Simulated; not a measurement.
# K2Se (Fm-3m): equation of state

How stiff is K2Se in PBE, and what volume does it want? The cell is scaled to several volumes.

Program: an electronic-structure code. These are calculated values, not measurements. Logs are shortened: lines on timing, memory, paths and dates and some standing lists are left out, and cuts for length are marked.

### Step 1. The structure

It takes space group Fm-3m (No. 225, cubic). Conventional cell: a = 7.676 Å, b = 7.676 Å, c = 7.676 Å, α = 90.00°, β = 90.00°, γ = 90.00°. Around Se (site symmetry m-3m) lie 8 K at 3.32 Å. K (site symmetry -43m) has 4 Se at 3.32 Å as nearest neighbours.

### Step 2. Single point, PBE, 35.43 Å³/atom (volume scaled by 0.94)

Contents of input.yaml:

```yaml
crystal:
  lattice:
    - [0.0, 3.7596514853, 3.7596514853]
    - [3.7596514853, 0.0, 3.7596514853]
    - [3.7596514853, 3.7596514853, 0.0]
  atoms:
    - { symbol: Se, position: [0.0, 0.0, 0.0] }
    - { symbol: K, position: [0.75, 0.75, 0.75] }
    - { symbol: K, position: [0.25, 0.25, 0.25] }
hamiltonian:
  xc: pbe
  pseudopotentials: { kind: paw }
kpoints:
  mp_grid: { grid: [6, 6, 6] }
scf:
  occupations: { method: fermi_dirac, width: 0.05 }
output:
  forces: true
  stress: true
  eigenvalues: true
```

Potentials or basis: built-in PAW.

Started as:

```console
> dft run input.yaml --threads 2 --pin off --max-ram 5120MiB --backend cpu --events-out ev --progress --plain --runs-dir out
```

The log of the run:

```text
Warning: RAYON_NUM_THREADS=2 ignored (pool sized by the plan → 2); use --threads N
Engine: dft, aarch64-unknown-linux-gnu
Pseudopotentials: kind: paw
Pseudopotential: Se, paw, valence charge 16, recommended cutoff 420 eV (normal), Se.paw
Pseudopotential: K, paw, valence charge 9, recommended cutoff 420 eV (normal), K.paw
Functional definition: PBE
  parameter kappa = 0.804
  parameter beta = 0.06672455060314922
  exchange = pbe_x(kappa = kappa, mu = beta*pi^2/3)
  correlation = pbe_c(beta = beta)
Crystal: 3 atoms, lattice volume = 106.285 Å³
Basis set: ecut = 420 eV, 2085 PW (Γ), exchange–correlation on 72×72×72 points (8 copies of the dense FFT grid, shifted against one another)
Bands: 21, of which v1, the nominal top of the filled ones, is band 17 counted from 1 (16 counted from 0)
Symmetry: 48 space group operations
Space group: Fm-3m (ITA 225), of the structure as read, at distance tolerance 4.7e-5 Å
k-points: 16 of 216
Non-local potential: Se, projectors of the file, l = 0: 2, l = 1: 2, l = 2: 3, l = 3: 1
Non-local potential: K, projectors of the file, l = 0: 3, l = 1: 2, l = 2: 2
PAW form: soft (Blöchl's): semilocal exchange-correlation on the pseudo side does not see the compensation charge
PAW one-centre angular grid: Se, 590 points (default); XC on 64 Gauss nodes
PAW one-centre angular grid: K, 110 points (default); XC on 64 Gauss nodes
Initial density: superposition of atomic densities (neutral atoms: chi_scale 0, normalization atom), corrected by the library's trained network
Initial wavefunctions: pseudopotential atomic-orbital guess
Functional: x = pbe(κ = 0.804, μ = 0.2195149727645171), c = pbe(β = 0.06672455060314922)
SCF iter   1: F=—  HF=-8547.927073 eV  |F-HF|=—  |Δ(HF+E_count)|=         —  Δρ=6.93e-4  dr2=7.83e-4  ethr=1.77e-3  ⟨swp⟩=6.0  Hψ=1606  notcnv=0
preconditioner: auto → none  [insulator: Δε(μ)=2.313 eV  Ē_g=13.995 eV  σ=0.050 eV  W_gap=1.00  n_scr=14 (ndim 8)  ℏωp=16.1 eV  f_vac=0.184  D(μ)=0.00/eV (n_scr^D=0)  ε∞_Penn≈2.3]
SCF iter   2: F=—  HF=-8547.925710 eV  |F-HF|=—  |Δ(HF+E_count)|=   1.36e-3  Δρ=3.42e-4  dr2=2.06e-4  ethr=2.30e-6  ⟨swp⟩=2.0  Hψ=659  notcnv=0
SCF iter   3: F=—  HF=-8547.925668 eV  |F-HF|=—  |Δ(HF+E_count)|=   4.25e-5  Δρ=1.30e-4  dr2=1.60e-5  ethr=6.05e-7  ⟨swp⟩=2.2  Hψ=415  notcnv=0
SCF iter   4: F=—  HF=-8547.925706 eV  |F-HF|=—  |Δ(HF+E_count)|=   3.78e-5  Δρ=5.91e-5  dr2=3.22e-6  ethr=4.69e-8  ⟨swp⟩=2.0  Hψ=528  notcnv=0
SCF iter   5: F=—  HF=-8547.925705 eV  |F-HF|=—  |Δ(HF+E_count)|=   7.26e-7  Δρ=2.59e-5  dr2=6.68e-7  ethr=9.48e-9  ⟨swp⟩=3.0  Hψ=727  notcnv=0
SCF iter   6: F=-8547.925705 eV  HF=-8547.925705 eV  |F-HF|=6.12e-8  |Δ(HF+E_count)|=   9.30e-8  Δρ=7.95e-6  dr2=8.16e-8  ethr=2.94e-10  ⟨swp⟩=3.3  Hψ=1370  notcnv=0
SCF 1 converged in 6 iterations: F = -8547.925705 eV  dr2 = 8.16e-8
SCF converged after 6 iterations
Free energy (F): -8547.925705 eV
Harris-Foulkes:  -8547.925705 eV  (|F-HF|=6.12e-8)
Internal energy: -8547.925705 eV  (E = F + TS)
E sigma→0 (E₀):  -8547.925705 eV
Fermi energy:    4.505862 eV
--- Per-component energies (eV) ---
  E_band       = -628.886250
  E_kinetic    = 629.424290
  E_local      = -4199.474144  (includes V_loc(G=0)·N_el)
  E_nonlocal   = -570.594474
  E_hartree    = 1890.261176
  E_xc         = -376.268664
  E_vxc        = -430.251685  (∫ρ·V_xc dr)
  E_paw        = -3474.902758  (= ΣΔE_a)
  E_vpaw       = 161.479211  (= ΣTr[D̂ρ^β])
  E_aug_tail   = -0.000585  (compensation charges beyond the density's cutoff)
  E_ewald      = -2446.370544
  E_smearing   = -0.000000  (= −TS)
  E_closure    = -0.000000  (closes the sum)
  Σ components = -8547.925705   (vs F -8547.925705, Δ=0.00e0)
--- Forces (eV/Å), atoms counted from 1 ---
  atom   1  Se    -0.00000000    -0.00000000    -0.00000000
  atom   2  K     -0.00000000     0.00000000    -0.00000000
  atom   3  K     -0.00000000    -0.00000000    -0.00000000
  max |Σ_I F_I| component: 3.24e-17 eV/Å
--- Stress (GPa, compression-positive) ---
        1.721848       0.000000      -0.000000
        0.000000       1.721848       0.000000
        0.000000      -0.000000       1.721848
  P = ⅓ Tr σ = 1.7218 GPa (17.218 kbar)
--- Band table (eV; the first three rows and the last of 16) ---
  k-point 0: bands = ["-41.5589", "-41.5589", "-41.5589", "-41.5569", "-41.5569", "-25.9868", "-25.9165", "-9.5823", "-9.5823", "-9.5823", "-9.3702", "-9.3702", "-9.3702", "-6.8279", "3.0549", "3.0549", "3.0549", "5.5345", "8.5756", "8.5756", "10.7791"]
  k-point 1: bands = ["-41.5589", "-41.5589", "-41.5589", "-41.5569", "-41.5569", "-25.9818", "-25.9210", "-9.5782", "-9.5700", "-9.5700", "-9.4140", "-9.3862", "-9.3862", "-6.7711", "2.8478", "3.0875", "3.0875", "6.1177", "8.6052", "8.6052", "10.1340"]
  k-point 2: bands = ["-41.5589", "-41.5589", "-41.5589", "-41.5569", "-41.5569", "-25.9685", "-25.9334", "-9.5826", "-9.5350", "-9.5350", "-9.4829", "-9.4285", "-9.4285", "-6.6650", "2.6124", "3.1531", "3.1531", "7.1678", "8.7415", "8.7415", "9.0569"]
  k-point 15: bands = ["-41.5589", "-41.5589", "-41.5589", "-41.5569", "-41.5569", "-25.9562", "-25.9445", "-9.7780", "-9.6567", "-9.5661", "-9.4142", "-9.3291", "-9.3149", "-6.5654", "2.6127", "3.0234", "3.2299", "6.7988", "8.5992", "9.3239", "9.9223"]
```

Wall time 1.5 s (2 threads of Arm Neoverse V2, shared host); peak memory 0.34 GiB.

What came out:

```yaml
Free_energy: -8547.9257 eV
Pressure: 1.7 GPa
Band_gap_on_the_k_mesh: 2.29 eV, indirect (least direct gap 2.48 eV)
```

### Step 3. Single point, PBE, 36.18 Å³/atom (volume scaled by 0.96)

Changes to input.yaml since step 2:

```diff
@@ -2,5 +2,5 @@
   lattice:
-    - [0.0, 3.7596514853, 3.7596514853]
-    - [3.7596514853, 0.0, 3.7596514853]
-    - [3.7596514853, 3.7596514853, 0.0]
+    - [0.0, 3.7861287765, 3.7861287765]
+    - [3.7861287765, 0.0, 3.7861287765]
+    - [3.7861287765, 3.7861287765, 0.0]
   atoms:
@@ -20 +20,5 @@
   eigenvalues: true
+  write_density: true
+  write_potential: true
+  elf: true
+  volumetric_format: npy
```

Potentials or basis: built-in PAW.

Started as:

```console
> dft run input.yaml --threads 2 --pin off --max-ram 5120MiB --backend cpu --events-out ev --progress --plain --runs-dir out
```

It took 1.8 s on 2 threads of Arm Neoverse V2, shared host; peak memory 0.35 GiB.

Results (log left out):

- Free energy: -8547.9467 eV
- Pressure: 1.3 GPa
- Band gap on the k mesh: 2.24 eV, indirect (least direct gap 2.41 eV)

### Step 4. Single point, PBE, 36.94 Å³/atom (volume scaled by 0.98)

Contents of input.yaml:

```yaml
crystal:
  lattice:
    - [0.0, 3.8122408346, 3.8122408346]
    - [3.8122408346, 0.0, 3.8122408346]
    - [3.8122408346, 3.8122408346, 0.0]
  atoms:
    - { symbol: Se, position: [0.0, 0.0, 0.0] }
    - { symbol: K, position: [0.75, 0.75, 0.75] }
    - { symbol: K, position: [0.25, 0.25, 0.25] }
hamiltonian:
  xc: pbe
  pseudopotentials: { kind: paw }
kpoints:
  mp_grid: { grid: [6, 6, 6] }
scf:
  occupations: { method: fermi_dirac, width: 0.05 }
output:
  forces: true
  stress: true
  eigenvalues: true
```

Started as:

```console
> dft run input.yaml --threads 2 --pin off --max-ram 5120MiB --backend cpu --events-out ev --progress --plain --runs-dir out
```

Run time: 1 s. Hardware: 2 threads of Arm Neoverse V2, shared host; peak memory 0.35 GiB.

Results (log left out):

```yaml
Free_energy: -8547.9614 eV
Pressure: 0.8 GPa
Band_gap_on_the_k_mesh: 2.20 eV, indirect (least direct gap 2.35 eV)
```

### Step 5. Single point, PBE, 37.69 Å³/atom

Changes to input.yaml since step 4:

```diff
@@ -2,5 +2,5 @@
   lattice:
-    - [0.0, 3.8122408346, 3.8122408346]
-    - [3.8122408346, 0.0, 3.8122408346]
-    - [3.8122408346, 3.8122408346, 0.0]
+    - [0.0, 3.838, 3.838]
+    - [3.838, 0.0, 3.838]
+    - [3.838, 3.838, 0.0]
   atoms:
```

Started as:

```console
> dft run input.yaml --threads 2 --pin off --max-ram 5120MiB --backend cpu --events-out ev --progress --plain --runs-dir out
```

Run time: 1 s. Hardware: 2 threads of Arm Neoverse V2, shared host; peak memory 0.36 GiB.

The run converged. Its results:

```
Free energy            : -8547.9705 eV
Pressure               : 0.5 GPa
Band gap on the k mesh : 2.15 eV, indirect (least direct gap 2.29 eV)
```

### Step 6. Single point, PBE, 38.44 Å³/atom (volume scaled by 1.02)

Changes to input.yaml since step 5:

```diff
@@ -2,5 +2,5 @@
   lattice:
-    - [0.0, 3.838, 3.838]
-    - [3.838, 0.0, 3.838]
-    - [3.838, 3.838, 0.0]
+    - [0.0, 3.8634179593, 3.8634179593]
+    - [3.8634179593, 0.0, 3.8634179593]
+    - [3.8634179593, 3.8634179593, 0.0]
   atoms:
```

Potentials or basis: built-in PAW.

Started as:

```console
> dft run input.yaml --threads 2 --pin off --max-ram 5120MiB --backend cpu --events-out ev --progress --plain --runs-dir out
```

Run time: 1 s. Hardware: 2 threads of Arm Neoverse V2, shared host; peak memory 0.36 GiB.

The run converged. Its results:

```
Free energy            : -8547.9746 eV
Pressure               : 0.1 GPa
Band gap on the k mesh : 2.11 eV, indirect (least direct gap 2.23 eV)
```

### Step 7. Single point, PBE, 39.20 Å³/atom (volume scaled by 1.04)

Changes to input.yaml since step 6:

```diff
@@ -2,5 +2,5 @@
   lattice:
-    - [0.0, 3.8634179593, 3.8634179593]
-    - [3.8634179593, 0.0, 3.8634179593]
-    - [3.8634179593, 3.8634179593, 0.0]
+    - [0.0, 3.8885057919, 3.8885057919]
+    - [3.8885057919, 0.0, 3.8885057919]
+    - [3.8885057919, 3.8885057919, 0.0]
   atoms:
```

Started as:

```console
> dft run input.yaml --threads 2 --pin off --max-ram 5120MiB --backend cpu --events-out ev --progress --plain --runs-dir out
```

It took 1 s on 2 threads of Arm Neoverse V2, shared host; peak memory 0.36 GiB.

Results (log left out):

```
Free energy            : -8547.9741 eV
Pressure               : -0.2 GPa
Band gap on the k mesh : 2.07 eV, indirect (least direct gap 2.17 eV)
```

### Step 8. Single point, PBE, 39.95 Å³/atom (volume scaled by 1.06)

Changes to input.yaml since step 7:

```diff
@@ -2,5 +2,5 @@
   lattice:
-    - [0.0, 3.8885057919, 3.8885057919]
-    - [3.8885057919, 0.0, 3.8885057919]
-    - [3.8885057919, 3.8885057919, 0.0]
+    - [0.0, 3.9132740125, 3.9132740125]
+    - [3.9132740125, 0.0, 3.9132740125]
+    - [3.9132740125, 3.9132740125, 0.0]
   atoms:
```

Started as:

```console
> dft run input.yaml --threads 2 --pin off --max-ram 5120MiB --backend cpu --events-out ev --progress --plain --runs-dir out
```

Run time: 1.4 s. Hardware: 2 threads of Arm Neoverse V2, shared host; peak memory 0.36 GiB.

The run converged. Its results:

| Item | Value |
| --- | --- |
| Free energy | -8547.9696 eV |
| Pressure | -0.5 GPa |
| Band gap on the k mesh | 2.03 eV, indirect (least direct gap 2.12 eV) |

### Step 9. Equation of state, PBE

Potentials or basis: built-in PAW.

This step only gathers the single runs of the series.

What came out:

| Quantity | Value |
| --- | --- |
| Equilibrium volume | 38.74 Å³/atom |
| Bulk modulus | 15.9 GPa |
| Pressure derivative of the bulk modulus | 4.4 |

Energy against volume, from the lowest point:
| volume (Å³/atom) | energy (meV/atom) |
| --- | --- |
| 35.428 | 16.30 |
| 36.182 | 9.31 |
| 36.936 | 4.40 |
| 37.690 | 1.36 |
| 38.444 | 0.00 |
| 39.197 | 0.15 |
| 39.951 | 1.67 |
